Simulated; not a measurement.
Input, command and steps of a relaxation.

```yaml
crystal:
  lattice:
    - [3.6004505281, 0.0, 0.0]
    - [0.0, 3.6004505281, 0.0]
    - [0.0, 0.0, 7.568786124]
  atoms:
    - { symbol: Ca, position: [0.0, 0.5, 0.6490403061] }
    - { symbol: Ca, position: [0.5, 0.0, 0.3509596939] }
    - { symbol: Ga, position: [0.0, 0.5, 0.0819837304] }
    - { symbol: Ga, position: [0.5, 0.0, 0.9180162696] }
    - { symbol: "N", position: [0.0, 0.5, 0.3276660805] }
    - { symbol: "N", position: [0.5, 0.0, 0.6723339195] }
basis:
  ecutwfc: 500
kpoints:
  mp_grid: { grid: [10, 10, 6] }
hamiltonian:
  xc: r2scan
scf:
  occupations: { method: gaussian, width: 0.1 }
output:
  forces: true
  stress: true
  eigenvalues: true
relax:
  adjacent_minimum: "off"
  f_tol: 0.01
  max_steps: 30
  cell: { stress_tol: 0.1, fix: [volume] }
```

```bash
dft run input.yaml --threads 1 --pin off --max-ram 2560MiB --backend cpu --events-out ev --progress --plain --runs-dir out
```

Computed with DFT r2SCAN, scalar-relativistic, plane waves, PAW.

The volume is held at 1.03 times that of the relaxed cell.

Of 6 frames 5 are shown, positions in Å and forces in eV/Å; the SCF threshold varies from step to step. Steps run on the plane waves of an earlier cell, with a Pulay correction in the pressure. The basis is chosen afresh for the last frame, the zero of the energies, and at times for earlier ones too; energy and pressure step there, also at an unchanged geometry.

```xyz
6
Lattice="3.6005 0.0000 0.0000 0.0000 3.6005 0.0000 0.0000 0.0000 7.5688" Properties=species:S:1:pos:R:3:forces:R:3 pbc="T T T" step=1 free_energy_over_end_meV_per_atom=0.63 pressure_GPa=-2.68
Ca    0.0000    1.8002    4.9124    0.0000    0.0000   -0.0441
Ca    1.8002    0.0000    2.6563    0.0000    0.0000    0.0441
Ga    0.0000    1.8002    0.6205    0.0000    0.0000    0.2555
Ga    1.8002    0.0000    6.9483    0.0000    0.0000   -0.2555
N     0.0000    1.8002    2.4800    0.0000    0.0000   -0.1931
N     1.8002    0.0000    5.0888    0.0000    0.0000    0.1931
6
Lattice="3.5993 0.0000 0.0000 0.0000 3.5993 0.0000 0.0000 0.0000 7.5736" Properties=species:S:1:pos:R:3:forces:R:3 pbc="T T T" step=2 free_energy_over_end_meV_per_atom=0.29 pressure_GPa=-2.42
Ca    0.0000    1.7997    4.9054    0.0000    0.0000    0.0476
Ca    1.7997    0.0000    2.6682    0.0000    0.0000   -0.0476
Ga    0.0000    1.7997    0.6325    0.0000    0.0000    0.0666
Ga    1.7997    0.0000    6.9411    0.0000    0.0000   -0.0666
N     0.0000    1.7997    2.4855    0.0000    0.0000   -0.1014
N     1.7997    0.0000    5.0881    0.0000    0.0000    0.1014
6
Lattice="3.6048 0.0000 0.0000 0.0000 3.6048 0.0000 0.0000 0.0000 7.5503" Properties=species:S:1:pos:R:3:forces:R:3 pbc="T T T" step=3 free_energy_over_end_meV_per_atom=0.03 pressure_GPa=-2.31
Ca    0.0000    1.8024    4.8966    0.0000    0.0000    0.0002
Ca    1.8024    0.0000    2.6537    0.0000    0.0000   -0.0002
Ga    0.0000    1.8024    0.6294    0.0000    0.0000    0.0213
Ga    1.8024    0.0000    6.9210    0.0000    0.0000   -0.0213
N     0.0000    1.8024    2.4778    0.0000    0.0000   -0.0511
N     1.8024    0.0000    5.0725    0.0000    0.0000    0.0511
6
Lattice="3.6054 0.0000 0.0000 0.0000 3.6054 0.0000 0.0000 0.0000 7.5479" Properties=species:S:1:pos:R:3:forces:R:3 pbc="T T T" step=4 free_energy_over_end_meV_per_atom=0.00 pressure_GPa=-2.27
Ca    0.0000    1.8027    4.8950    0.0000    0.0000    0.0069
Ca    1.8027    0.0000    2.6529    0.0000    0.0000   -0.0069
Ga    0.0000    1.8027    0.6270    0.0000    0.0000    0.0029
Ga    1.8027    0.0000    6.9209    0.0000    0.0000   -0.0029
N     0.0000    1.8027    2.4732    0.0000    0.0000    0.0120
N     1.8027    0.0000    5.0747    0.0000    0.0000   -0.0120
6
Lattice="3.6063 0.0000 0.0000 0.0000 3.6063 0.0000 0.0000 0.0000 7.5444" Properties=species:S:1:pos:R:3:forces:R:3 pbc="T T T" step=6 free_energy_over_end_meV_per_atom=0.00 pressure_GPa=-2.26
Ca    0.0000    1.8031    4.8936    0.0000    0.0000   -0.0024
Ca    1.8031    0.0000    2.6508    0.0000    0.0000    0.0024
Ga    0.0000    1.8031    0.6274    0.0000    0.0000   -0.0017
Ga    1.8031    0.0000    6.9170    0.0000    0.0000    0.0017
N     0.0000    1.8031    2.4734    0.0000    0.0000    0.0012
N     1.8031    0.0000    5.0710    0.0000    0.0000   -0.0012
```

Time: 4.5 min on 1 thread of Arm Neoverse V1, with other jobs on the host, peak memory 0.71 GiB.

Spin polarisation was left out, and a magnetic state may lie lower.